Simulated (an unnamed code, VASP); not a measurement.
ZnO (zincite), level by level in two programs

```
Zn O
1.0
     3.29207    0.00000    0.00000
    -1.64603    2.85101    0.00000
     0.00000    0.00000    5.27421
Zn O
2 2
Direct
  0.66667 0.33333 0.00000
  0.33333 0.66667 0.50000
  0.33333 0.66667 0.87901
  0.66667 0.33333 0.37901
```

Change from the starting cell: volume scaled by 1.04.

Single points on this cell with VASP 6.6.1 and the unnamed code. Each row is one pair of runs. Alike in all rows: spin: off; k mesh: 9 × 9 × 5; smearing: fermi-dirac, width 0.05 eV; VASP's potentials, cutoff: VASP PAW PBE potentials, release 64 (Zn, O), 520 eV.

```csv
level,"unnamed code's potentials, cutoff","gap on the k mesh at the Fermi level (eV), VASP","gap on the k mesh at the Fermi level (eV), the unnamed code","least direct gap on the mesh (eV), VASP","least direct gap on the mesh (eV), the unnamed code","pressure (GPa), VASP","pressure (GPa), the unnamed code"
PBE,"unnamed-code PAW earlier set, 930 eV",0.73,0.76,0.73,0.76,0.4,-0.6
PBE,"PseudoDojo stringent (PBE files), 1252 eV",0.73,0.80,0.73,0.80,0.4,-0.9
PBE,"unnamed-code PAW, 420 eV",0.73,?,0.73,?,0.4,?
r2SCAN,"unnamed-code PAW, 500 eV",1.17,1.17,1.17,1.17,-5.5,-6.3
```

Task: Fill in what the unnamed code gave in row 3.

Result: gap on the k mesh at the Fermi level (eV): 0.75; least direct gap on the mesh (eV): 0.75; pressure (GPa): -0.5.

Caveats: the PAW data sets were made with another functional, which shifts forces and pressure a little (VASP); odd divisions of the mesh miss points on the zone boundary, where band edges often lie, so the gap on the mesh can be too wide (unnamed code); the pressure holds a Pulay correction of +0.7 GPa for the finite cutoff (unnamed code); the PAW data sets come from PBE, with cores solved anew for the run's functional, which leaves a small shift of forces and pressure (unnamed code).

Wall times: PBE single point in the unnamed code (3 runs), 3.1 to 14 s each on 1 to 2 threads; r2SCAN single point in the unnamed code, 7.7 s on one thread. They ran on various Intel Xeon processors. The times give a sense of scale, and aren't a controlled comparison. The hosts were shared with other jobs. The unnamed code was a development build.
